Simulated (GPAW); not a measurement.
**SbAs in GPAW: convergence with bands over the usual count**

Input of the first run (bands over the usual count 0.72); the others differ in this setting and in those tied to it:

Contents of run.py:

```python
from ase.dft.bandgap import bandgap
from ase.io import read, write
from ase.units import GPa
from gpaw import GPAW, PW

atoms = read('POSCAR')

calc = GPAW(mode=PW(600),
            xc='PBE',
            kpts={'size': (6, 6, 6), 'gamma': True},
            occupations={'name': 'fermi-dirac', 'width': 0.05},
            nbands=14,
            convergence={'density': 1e-05, 'energy': 1e-05},
            maxiter=100,
            txt='gpaw.txt')
atoms.calc = calc
energy = atoms.get_potential_energy()
forces = atoms.get_forces()
stress = atoms.get_stress()
calc.write('gs.gpw')
write('result.traj', atoms)
print(f'Energy: {energy:.6f} eV')
print('Forces (eV/A):')
print(forces.round(4))
print('Stress (GPa):', (stress / GPa).round(3))
print('Fermi level:', round(calc.get_fermi_level(), 4), 'eV')
print(f'Gap: {bandgap(calc)[0]:.4f} eV, direct: {bandgap(calc, direct=True)[0]:.4f} eV')
```

The input POSCAR:

```
SbAs
1.0
    2.0327141219      1.1735880455      3.7165943000
   -2.0327141219      1.1735880455      3.7165943000
    0.0000000000     -2.3471760909      3.7165943000
Sb As
1 1
Direct
    0.7709015900      0.7709015900      0.7709015900
    0.2291004100      0.2291004100      0.2291004100
```

Potentials or basis: GPAW PAW data sets (gpaw-data 1.2.1), pw.

The run is started by

```bash
$ OMP_NUM_THREADS=1 python run.py
```

The cell is a database's computed one.

Hardware: 1 thread of Arm Neoverse V1, on a shared host.

| bands over the usual count | energy less the tightest run, at zero smearing (meV/atom) | SCF cycles | CPU time (s) | peak memory (GiB) |
| --- | --- | --- | --- | --- |
| 0.72 | 0.00 | 9 | 15 | 0.16 |
| 0.8 | 0.00 | 9 | 15 | 0.16 |
| 0.9 | 0.00 | 9 | 18 | 0.17 |
| 1 | 0.00 | 9 | 19 | 0.17 |
| 1.3 | 0.00 | 9 | 23 | 0.17 |
| 1.7 | 0.00 | 9 | 30 | 0.18 |
| 2.5 | 0.00 | 10 | 48 | 0.19 |

Against the tightest run, the energy stays within 1 meV/atom from 0.72 on. The tightest run that finished is the yardstick and may itself not be fully converged.

Spin-orbit coupling is left out, which matters for the levels of Sb.
